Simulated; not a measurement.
# NaCuTe: the cost of one run

Computed with an electronic-structure code (DFT PBE, PAW, plane waves, scalar-relativistic, unless a step's input says otherwise).

### 1 The structure to begin with

The structure is tetragonal, space group P4/nmm (No. 129). The conventional cell has a = 4.380 Å, b = 4.380 Å, c = 7.110 Å, α = 90.00°, β = 90.00°, γ = 90.00°. Cu (site symmetry -4m2) has 4 Te at 2.70 Å and 4 Cu at 3.10 Å as nearest neighbours. Na (site symmetry 4mm) has 5 Te at 3.15 to 3.20 Å and 4 Cu at 3.23 Å as nearest neighbours. Around Te (site symmetry 4mm) lie 4 Cu at 2.70 Å and 5 Na at 3.15 to 3.20 Å.

As a file:

```
CELL_PARAMETERS angstrom
4.38000 0.00000 0.00000
0.00000 4.38000 0.00000
0.00000 0.00000 7.11000
ATOMIC_POSITIONS crystal
Cu 0.00000 0.00000 0.50000
Cu 0.50000 0.50000 0.50000
Na 0.50000 0.00000 0.16600
Na 0.00000 0.50000 0.83400
Te 0.50000 0.00000 0.72300
Te 0.00000 0.50000 0.27700
```

In tables a label like Te6 counts atoms in the order of input.yaml; a structure file may count by element.

Planned first: parallel moments, plain SCF; opposed moments +-, plain SCF; no spin polarisation; spin on, no moments given (the program may seed its own), plain SCF. Further starts follow from what these give.

A plain SCF has the search for lower states switched off and ends at the first converged state. 

Moments by site are taken inside atomic spheres; the rest lies between them.

### 2 Parallel moments, plain SCF

input.yaml reads:

```yaml
crystal:
  lattice:
    - [4.38, 0.0, 0.0]
    - [0.0, 4.38, 0.0]
    - [0.0, 0.0, 7.11]
  atoms:
    - { symbol: Cu, position: [0.0, 0.0, 0.5], spin: 1.0 }
    - { symbol: Cu, position: [0.5, 0.5, 0.5], spin: 1.0 }
    - { symbol: Na, position: [0.5, 0.0, 0.166] }
    - { symbol: Na, position: [0.0, 0.5, 0.834] }
    - { symbol: Te, position: [0.5, 0.0, 0.723] }
    - { symbol: Te, position: [0.0, 0.5, 0.277] }
magnetization:
  spin_polarized: true
hamiltonian:
  xc: pbe
  pseudopotentials: { kind: paw }
basis:
  ecutwfc: 420
kpoints:
  mp_grid: { grid: [5, 5, 3] }
scf:
  occupations: { method: fermi_dirac, width: 0.02 }
  lower_state_search: "off"
output:
  forces: true
  stress: true
```

Q: Estimate wall time and peak memory on 2 threads of an Arm CPU, shared host.

About 7.9 s, with a peak of 0.49 GiB.
